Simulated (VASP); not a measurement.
# BaF2 (BaF2 (Fm-3m)) (Fm-3m) in VASP: vibrations by perturbation theory with PBE

Aim: the vibrations by perturbation theory of BaF2 (BaF2 (Fm-3m)) with PBE.

Everything below comes from runs of VASP 6.6.1. Logs are shortened: lines on timing, memory, paths and dates and some standing lists are left out, and cuts for length are marked.

## Step 1: The cell of the first run

Symmetry: Fm-3m, No. 225, cubic system. The conventional cell has a = 6.245 Å, b = 6.245 Å, c = 6.245 Å, α = 90.00°, β = 90.00°, γ = 90.00°. Ba (site symmetry m-3m) has 8 F at 2.70 Å within 3.6 Å. F (site symmetry -43m) has 4 Ba at 2.70 Å and 6 F at 3.12 Å within 3.6 Å.

## Step 2: Vibrations by perturbation theory, PBE

INCAR

```
PREC = Accurate
ENCUT = 520
EDIFF = 1E-8
ISMEAR = 0
SIGMA = 0.01
LREAL = F
LASPH = T
NELM = 100
ALGO = Normal
ISIF = 2
LWAVE = F
LCHARG = F
GGA = PE
IBRION = 8
NSW = 1
LEPSILON = T
```

KPOINTS

```
regular mesh
0
Gamma
  7 7 7
```

POSCAR

```
BaF2
1.0
    0.0000000000      3.1223707978      3.1223707978
    3.1223707978      0.0000000000      3.1223707978
    3.1223707978      3.1223707978      0.0000000000
Ba F
1 2
Direct
    0.0000000000      0.0000000000      0.0000000000
    0.2500000000      0.2500000000      0.2500000000
    0.7500000000      0.7500000000      0.7500000000
```

Potentials or basis: VASP PAW PBE potentials, release 64 (Ba_sv, F).

Run with:

```bash
> cat potpaw_PBE.64/Ba_sv/POTCAR potpaw_PBE.64/F/POTCAR > POTCAR
> mpirun -np 1 vasp_std > vasp.out
```

OUTCAR:

```text
PREC = Accurate
   ENCUT = 520
   EDIFF = 1E-8
   ISMEAR = 0
   LREAL = F
   LASPH = T
   NELM = 100
   ISIF = 2
   GGA = PE
   IBRION = 8
   NSW = 1
   LEPSILON = T

 ion  position               nearest neighbor table
   1  0.000  0.000  0.000-   3 2.70   3 2.70   3 2.70   2 2.70   2 2.70   2 2.70   3 2.70   2 2.70

   2  0.250  0.250  0.250-   1 2.70   1 2.70   1 2.70   1 2.70
   3  0.750  0.750  0.750-   1 2.70   1 2.70   1 2.70   1 2.70

  LATTYP: Found a face centered cubic cell.
 ALAT       =     6.2447415956

  Lattice vectors:

 A1 = (   0.0000000000,   3.1223707978,   3.1223707978)
 A2 = (   3.1223707978,   0.0000000000,   3.1223707978)
 A3 = (   3.1223707978,   3.1223707978,   0.0000000000)

Analysis of symmetry for initial positions (statically):
=====================================================================
 Subroutine PRICEL returns:
 Original cell was already a primitive cell.

 Routine SETGRP: Setting up the symmetry group for a
 face centered cubic supercell.

 Subroutine GETGRP returns: Found 48 space group operations
[... 9 lines left out ...]

 Routine SETGRP: Setting up the symmetry group for a
 face centered cubic supercell.

 Subroutine GETGRP returns: Found 48 space group operations
[... 11 lines left out ...]
                                     Primitive cell

  volume of cell :      60.8812

  direct lattice vectors                    reciprocal lattice vectors
     0.000000000  3.122370798  3.122370798    -0.160134729  0.160134729  0.160134729
     3.122370798  0.000000000  3.122370798     0.160134729 -0.160134729  0.160134729
     3.122370798  3.122370798  0.000000000     0.160134729  0.160134729 -0.160134729

  length of vectors
     4.415699129  4.415699129  4.415699129     0.277361486  0.277361486  0.277361486

  position of ions in fractional coordinates (direct lattice)
     0.000000000  0.000000000  0.000000000
     0.250000000  0.250000000  0.250000000
     0.750000000  0.750000000  0.750000000

  ion indices of the primitive-cell ions
   primitive index   ion index
                 1           1
                 2           2
                 3           3

----------------------------------------------------------------------------------------

 KPOINTS: regular mesh

Automatic generation of k-mesh.
 Grid dimensions read from file:
 generate k-points for:    7    7    7

 Generating k-lattice:

  Cartesian coordinates                     Fractional coordinates (reciprocal lattice)
    -0.022876390  0.022876390  0.022876390     0.142857143  0.000000000  0.000000000
     0.022876390 -0.022876390  0.022876390     0.000000000  0.142857143  0.000000000
     0.022876390  0.022876390 -0.022876390     0.000000000  0.000000000  0.142857143

  Length of vectors
     0.039623069  0.039623069  0.039623069

  Shift w.r.t. Gamma in fractional coordinates (k-lattice)
     0.000000000  0.000000000  0.000000000

 Subroutine IBZKPT returns following result:
 ===========================================

 Found     20 irreducible k-points:

 Following reciprocal coordinates:
            Coordinates               Weight
  0.000000  0.000000  0.000000      1.000000
  0.142857  0.000000  0.000000      8.000000
  0.285714  0.000000  0.000000      8.000000
  0.428571  0.000000  0.000000      8.000000
  0.142857  0.142857  0.000000      6.000000
  0.285714  0.142857  0.000000     24.000000
[... 12 lines left out ...]
 -0.428571  0.428571  0.142857     24.000000
 -0.285714  0.428571  0.142857     24.000000
   k-points           NKPTS =     20   k-points in BZ     NKDIM =     20   number of bands    NBANDS=     16
   number of dos      NEDOS =    301   number of ions     NIONS =      3
   total plane-waves  NPLWV =  46656
   dimension x,y,z NGX =    36 NGY =   36 NGZ =   36
   dimension x,y,z NGXF=    72 NGYF=   72 NGZF=   72
   ions per type =               1   2
   NGX,Y,Z   is equivalent  to a cutoff of  13.55, 13.55, 13.55 a.u.
   NGXF,Y,Z  is equivalent  to a cutoff of  27.11, 27.11, 27.11 a.u.
 SYSTEM =  unknown system
[... 462 lines left out ...]
    total drift:                                0.000000      0.000000      0.000000

  FREE ENERGIE OF THE ION-ELECTRON SYSTEM (eV)
  ---------------------------------------------------
  free  energy   TOTEN  =       -17.1241517042 eV

  energy  without entropy=      -17.1241517042  energy(sigma->0) =      -17.12415170

 HEAD OF MICROSCOPIC STATIC DIELECTRIC TENSOR (INDEPENDENT PARTICLE, excluding Hartree and local field effects)
 ------------------------------------------------------
           2.486528    -0.000000     0.000000
           0.000000     2.486528    -0.000000
           0.000000    -0.000000     2.486528
 ------------------------------------------------------

 Free energy of the ion-electron system (eV)
  ---------------------------------------------------
  ---------------------------------------------------
  free energy    TOTEN  =        -0.24561086 eV

  energy without entropy =       -0.24561086

------------------------ aborting loop because EDIFF is reached ----------------------------------------

--------------------------------------- Ionic step        2  -------------------------------------------

------------------------ aborting loop because EDIFF is reached ----------------------------------------

--------------------------------------- Ionic step        3  -------------------------------------------

------------------------ aborting loop because EDIFF is reached ----------------------------------------

 PIEZOELECTRIC TENSOR FIELD DIRECTION 3  (e Angst)
 -----------------------------------------------------------------------------
     0.00019  0.00000  0.00000           (  0.00001  0.00000  0.00000)
     0.00000  0.00019 -0.00000           (  0.00000  0.00001 -0.00000)
     0.00000 -0.00000  0.00006           (  0.00000 -0.00000  0.00000)

 PIEZOELECTRIC TENSOR FIELD DIRECTION 3  (C/m^2)
 -----------------------------------------------------------------------------
     0.00005  0.00000  0.00000
     0.00000  0.00005 -0.00000
     0.00000 -0.00000  0.00002

--------------------------------------- Ionic step        4  -------------------------------------------

------------------------ aborting loop because EDIFF is reached ----------------------------------------

[... ionic steps 5 to 6 ...]

--------------------------------------- Ionic step        7  -------------------------------------------

 Free energy of the ion-electron system (eV)
  ---------------------------------------------------
  ---------------------------------------------------
  free energy    TOTEN  =        -0.53958832 eV

  energy without entropy =       -0.53958832

------------------------ aborting loop because EDIFF is reached ----------------------------------------

 INTERNAL STRAIN TENSOR  FOR ION    2  DIRECTION 1   (eV/Angst):
 -----------------------------------------------------------------------------
     0.00245  0.00000  0.00000
     0.00000 -0.00189 -2.77060
    -0.00000 -2.77060 -0.00189

 MACROSCOPIC STATIC DIELECTRIC TENSOR (including local field effects in DFT)
 ------------------------------------------------------
           2.333122    -0.000000     0.000000
           0.000000     2.333122     0.000000
          -0.000000    -0.000000     2.333122
 ------------------------------------------------------

 PIEZOELECTRIC TENSOR (including local field effects)  for field in x, y, z        (e  Angst)
          XX          YY          ZZ          XY          YZ          ZX
  --------------------------------------------------------------------------------
  x     0.00000     0.00000     0.00000     0.00000     0.00000     0.00000
  y     0.00000     0.00000     0.00000     0.00000     0.00000     0.00000
  z     0.00000     0.00000     0.00000     0.00000     0.00000     0.00000

 PIEZOELECTRIC TENSOR (including local field effects)  for field in x, y, z        (C/m^2)
          XX          YY          ZZ          XY          YZ          ZX
  --------------------------------------------------------------------------------
  x     0.00000     0.00000     0.00000     0.00000     0.00000     0.00000
  y     0.00000     0.00000     0.00000     0.00000     0.00000     0.00000
  z     0.00000     0.00000     0.00000     0.00000     0.00000     0.00000

 BORN EFFECTIVE CHARGES (including local field effects) (in |e|, cummulative output)
 ---------------------------------------------------------------------------------
 ion    1
    1     2.56721     0.00000     0.00000
    2     0.00000     2.56721     0.00000
    3     0.00000     0.00000     2.56721
 ion    2
    1    -1.28361     0.00000     0.00000
    2     0.00000    -1.28361     0.00000
    3     0.00000     0.00000    -1.28361
 ion    3
    1    -1.28361     0.00000     0.00000
    2     0.00000    -1.28361     0.00000
    3     0.00000     0.00000    -1.28361

 INTERNAL STRAIN TENSOR FOR ION    3 for displacements in x,y,z  (eV/Angst):
          X           Y           Z          XY          YZ          ZX
  --------------------------------------------------------------------------------
  x     0.00000     0.00000     0.00000     0.00000     2.77060    -0.00000
  y     0.00000     0.00000     0.00000    -0.00000     0.00000     2.77060
  z     0.00000     0.00000     0.00000     2.77060    -0.00000     0.00000

 SECOND DERIVATIVES (NOT SYMMETRIZED)
 ------------------------------------
               1X          1Y          1Z          2X          2Y          2Z          3X          3Y          3Z
  1X    -3.501810    0.000000    0.000000    1.750905    0.000000    0.000000    1.750905    0.000000    0.000000
  1Y     0.000000   -3.501810    0.000000    0.000000    1.750905    0.000000    0.000000    1.750905    0.000000
  1Z     0.000000    0.000000   -3.501810    0.000000    0.000000    1.750905    0.000000    0.000000    1.750905
  2X     1.771469    0.000000    0.000000   -2.971875    0.000000    0.000000    1.200406    0.000000    0.000000
  2Y     0.000000    1.771469    0.000000    0.000000   -2.971875    0.000000    0.000000    1.200406    0.000000
  2Z     0.000000    0.000000    1.771469    0.000000    0.000000   -2.971875    0.000000    0.000000    1.200406
  3X     1.771469    0.000000    0.000000    1.200406    0.000000    0.000000   -2.971875    0.000000    0.000000
  3Y     0.000000    1.771469    0.000000    0.000000    1.200406    0.000000    0.000000   -2.971875    0.000000
  3Z     0.000000    0.000000    1.771469    0.000000    0.000000    1.200406    0.000000    0.000000   -2.971875

 Eigenvectors and eigenvalues of the dynamical matrix
 ----------------------------------------------------

   1 f  =    7.326281 THz    46.032382 2PiTHz  244.378435 cm-1    30.299051 meV
             X         Y         Z           dx          dy          dz
      0.000000  0.000000  0.000000    -0.000000    0.000000   -0.000000
      1.561185  1.561185  1.561185    -0.000000    0.000000   -0.707107
      4.683556  4.683556  4.683556     0.000000   -0.000000    0.707107
[... 43 lines left out ...]
   9 f/i=    0.012915 THz     0.081150 2PiTHz    0.430810 cm-1     0.053414 meV
             X         Y         Z           dx          dy          dz
      0.000000  0.000000  0.000000    -0.062128   -0.031462   -0.883404
      1.561185  1.561185  1.561185    -0.022974   -0.011634   -0.326666
      4.683556  4.683556  4.683556    -0.022974   -0.011634   -0.326666

--------------------------------------------------------------------------------------------------------

 MACROSCOPIC STATIC DIELECTRIC TENSOR IONIC CONTRIBUTION
 ------------------------------------------------------
           5.571979    -0.000000    -0.000000
          -0.000000     5.571979     0.000000
          -0.000000     0.000000     5.571979
 ------------------------------------------------------

 ELASTIC MODULI CONTR FROM IONIC RELAXATION (kBar)
 Direction    XX          YY          ZZ          XY          YZ          ZX
 --------------------------------------------------------------------------------
 XX           0.0000      0.0000      0.0000      0.0000      0.0000      0.0000
 YY           0.0000      0.0000      0.0000      0.0000      0.0000      0.0000
 ZZ           0.0000      0.0000      0.0000      0.0000      0.0000      0.0000
 XY           0.0000      0.0000      0.0000    -96.8347     -0.0000     -0.0000
 YZ           0.0000      0.0000      0.0000     -0.0000    -96.8347      0.0000
 ZX           0.0000      0.0000      0.0000     -0.0000      0.0000    -96.8347
 --------------------------------------------------------------------------------

 PIEZOELECTRIC TENSOR IONIC CONTR  for field in x, y, z        (C/m^2)
          XX          YY          ZZ          XY          YZ          ZX
  --------------------------------------------------------------------------------
  x     0.00000     0.00000     0.00000    -0.00000     0.00000    -0.00000
  y     0.00000     0.00000     0.00000    -0.00000    -0.00000    -0.00000
  z     0.00000     0.00000     0.00000     0.00000    -0.00000    -0.00000
```

It took 8.7 min on 1 thread of Intel Xeon 6975P-C, shared host; peak memory 0.39 GiB.

Results:

* Electronic dielectric tensor (diagonal): 2.33
* Born charges (mean of the diagonal): Ba +2.57; F -1.28 e
* Highest phonon frequency at Γ, LO-TO splitting left out: 244 cm⁻¹

Phonon frequencies in cm⁻¹ (negative: imaginary):
```tsv
q point	frequencies
(0.000, 0.000, 0.000)	0 0 0 180 180 180 244 244 244
```

Electronic dielectric tensor:
```
2.33 0.00 0.00
0.00 2.33 0.00
0.00 0.00 2.33
```

Born effective charge tensors (e):
atom 1, Ba
```
2.57 0.00 0.00
0.00 2.57 0.00
0.00 0.00 2.57
```
atom 2, F
```
-1.28  0.00  0.00
 0.00 -1.28  0.00
 0.00  0.00 -1.28
```
atom 3, F
```
-1.28  0.00  0.00
 0.00 -1.28  0.00
 0.00  0.00 -1.28
```

Caveat: the cell wasn't relaxed at this level first, which shifts response properties; spin-orbit coupling is left out, which moves the levels of the heavy elements.
